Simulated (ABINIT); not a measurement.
The system is MnSe.

```
Se Mn
1.0
     0.00000    2.73429    2.73429
     2.73429    0.00000    2.73429
     2.73429    2.73429    0.00000
Se Mn
1 1
Cartesian
  2.7343 2.7343 2.7343
  0.0000 0.0000 0.0000
```

The cell is a database's computed one.

```yaml
Program: ABINIT 10.8.3 (patched build)
Task: relaxation of cell and atoms
Functional: LDA
Potentials_or_basis: PseudoDojo NC SR LDA v0.4.1 standard
Cutoff: 1306 eV
k_mesh: 6 × 6 × 6
Occupations: fermi-dirac, width 0.05 eV
Spin: collinear spin, ferromagnetic start
Starting_moments: "[0.0, 4.0] μB"
```

At the start: pressure -9.9 GPa; volume 20.44 Å³/atom.

How do energy, volume and symmetry change on relaxing?

Over 8 steps the energy falls by 112.9 meV/atom and the volume is 17.33 Å³/atom (-15.2 %); space group Fm-3m (No. 225, to 0.05 Å); moment 4.33 μB per cell.

Step by step:
```tsv
step	energy change (eV)	largest force (eV/Å)	pressure (GPa)	volume (Å³)
1	0.0000	0.0000	-9.87	40.89
2	-0.0719	0.0000	-8.94	39.66
3	-0.1840	0.0000	3.49	31.53
4	-0.2152	0.0000	2.47	33.35
5	-0.1006	0.0000	-8.38	39.13
6	-0.2256	0.0000	0.42	34.46
7	-0.2259	0.0000	0.03	34.65
8	-0.2259	0.0000	0.00	34.66
```

Final structure:
```
Se Mn
1.0
     0.00000    2.58783    2.58783
     2.58783    0.00000    2.58783
     2.58783    2.58783    0.00000
Se Mn
1 1
Cartesian
  2.5878 2.5878 2.5878
  0.0000 0.0000 0.0000
```

Caveat: the volume moved by over 15 %; a cell with one magnetic atom can't hold antiferromagnetic order, which such compounds often take.

A run of the LDA cell relaxation behind this (2 atoms in its input) took 22 min on one thread of Arm Neoverse V2. Launch command: `abinit run.abi > log 2>&1`. The host was shared, so the time is rough.
